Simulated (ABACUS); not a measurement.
Crystal: CaSi2.

```
Ca Si
1.0
     1.91913    1.10801    5.27851
    -1.91913    1.10801    5.27851
     0.00000   -2.21602    5.27851
Ca Si
1 2
Direct
  0.00000 0.00000 0.00000
  0.19684 0.19684 0.19684
  0.80316 0.80316 0.80316
```

The cell is a database's computed one.

| Item | Value |
| --- | --- |
| Program | ABACUS 3.10.1 |
| Task | single point |
| Functional | PBE |
| Potentials or basis | PseudoDojo NC SR 0.4.1 PBE standard |
| Cutoff | 925 eV |
| Density cutoff | 3701 eV |
| Basis | plane waves |
| k mesh | 8 × 8 × 8 |
| Occupations | fermi-dirac, width 0.05 eV |
| Spin | no spin polarisation |

On this cell: pressure 0.3 GPa; largest force 0.102 eV/Å; band gap on the k mesh none (metal or under the smearing width).

The same run follows on a disturbed copy (atoms moved at random, drawn with an rms of 0.05 Å):

```
Ca Si
1.0
     1.91913    1.10801    5.27851
    -1.91913    1.10801    5.27851
     0.00000   -2.21602    5.27851
Ca Si
1 2
Direct
  0.00070 0.00212 0.99121
  0.19395 0.20936 0.18838
  0.81992 0.79076 0.79820
```

Task: What does the disturbed cell give?

Result: The energy (extrapolated to zero smearing) moves by +12.3 meV/atom; pressure 0.4 GPa; largest force 0.842 eV/Å; band gap on the k mesh none (metal or under the smearing width).

Forces on the atoms (eV/Å):
```
Ca   0.029 -0.002  0.185
Si   0.771 -0.185 -0.002
Si  -0.800  0.187 -0.183
```

Stress tensor (GPa, compression positive):
```
 0.75 -1.26  1.15
-1.26  0.23 -0.30
 1.15 -0.30  0.18
```

Run times: of two timed runs behind this (PBE single point; inputs of 3 atoms), the shorter took 49 s of wall time and the longer 3.7 min, on 4 MPI ranks of Intel Xeon Platinum 8259CL (Skylake/Cascade Lake). Launch command: `OMP_NUM_THREADS=1 mpirun -np 4 abacus > log`. The hosts were shared, so the times are rough.
